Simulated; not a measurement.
TaAl$_{3}$: zone-centre modes

Level of theory: DFT PBE, scalar-relativistic, plane waves, PAW. Settings: 420 eV plane-wave cutoff, Γ-centred 16×16×16 mesh, Fermi-Dirac smearing of 0.15 eV. No spin polarisation. Phonons by linear response, acoustic sum rule imposed.

Equilibrium structure at this level:
```yaml
crystal:
  lattice:
    - [-1.92985, 1.92985, 4.28578]
    - [1.92985, -1.92985, 4.28578]
    - [1.92985, 1.92985, -4.28578]
  atoms:
    - { symbol: Ta, position: [0.50000, 0.50000, 0.00000] }
    - { symbol: Al, position: [0.00000, 0.00000, 0.00000] }
    - { symbol: Al, position: [0.75000, 0.25000, 0.50000] }
    - { symbol: Al, position: [0.25000, 0.75000, 0.50000] }
```

It was relaxed at this level from a measured cell (COD). In a metal, frequencies depend on the k mesh and the smearing, soft modes most. Spin–orbit coupling is left out, which matters for heavy elements.

**Question.** Is this structure stable against zone-centre distortions?

**Answer.** Yes, at Γ: no optical mode is imaginary. Strains and other wave vectors aren't tested by this run.

**Question.** List the optical modes at Γ (i marks imaginary ones).

**Answer.**
```csv
frequency (cm⁻¹),degeneracy
158,1
201,2
280,1
304,1
326,2
348,2
```

Time and hardware: the PBE phonon run behind this took 6.2 min on one thread of Intel Xeon at 2.7 GHz, with a peak memory of 1.9 GiB. Launch command: `dft run input.yaml --threads 1 --pin off --max-ram 2560MiB --backend cpu --events-out ev --progress --plain --runs-dir out`. The host was shared with other jobs. The program was a development build.
